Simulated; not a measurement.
Runs of the program on Ge2Mo. Symmetry: I4/mmm, No. 139, tetragonal system. The conventional cell has a = 3.320 Å, b = 3.320 Å, c = 8.186 Å, α = 90.00°, β = 90.00°, γ = 90.00°. Mo (site symmetry 4/mmm) has 10 Ge at 2.70 to 2.77 Å as nearest neighbours. Ge (site symmetry 4mm) has 5 Ge at 2.65 to 2.76 Å and 5 Mo at 2.70 to 2.77 Å as nearest neighbours. The cell comes from a database or a generator and needn't be the stable form of this composition.

```csv
task,level,spin,k mesh,cutoff (eV),points for each segment of the path,mesh quality,gap on the mesh (eV),pressure (GPa),largest force (eV/Å)
single point,PBE0,off,6 × 6 × 6,420,-,coarse,none,-3.1,0.01
band structure,PBEsol,off,11 × 11 × 11,420,14,not flagged,none,-2.3,0.06
band structure,PBEsol,"SOC, no magnetisation",11 × 11 × 11,420,14,not flagged,none,-2.3,0.06
band structure,HSE06,off,6 × 6 × 6,420,4,coarse,none,(a),0.02
single point,r2SCAN0,off,6 × 6 × 6,500,-,coarse,none,-5.1,(b)
```

Alike in all rows: potentials or basis built-in PAW; cell as given; smearing fermi-dirac 0.05 eV.

**Question.** Fill in the values left out.

**Answer.** (a) -2.6; (b) 0.17.

Caveats: some runs use coarse meshes; the PAW data sets come from PBE, with cores solved anew for the run's functional, which leaves a small shift of forces and pressure; the thresholds are loose for stress (some runs).

A k mesh can miss the band edges, and rows without SOC leave out spin-orbit coupling on Ge, Mo.

A gap of «none» marks a metal or a gap under the smearing width.

Wall-clock times with 3 atoms in the input: PBEsol band structure, 8.9 s; PBE0 single point, 61 s; PBEsol band structure with spin-orbit coupling, 68 s; r2SCAN0 single point, 2.5 min; HSE06 band structure, 11 min. They ran on 2 threads of Arm Neoverse V1. The times give a sense of scale, and aren't a controlled comparison. The hosts were shared with other jobs. The program was a development build.
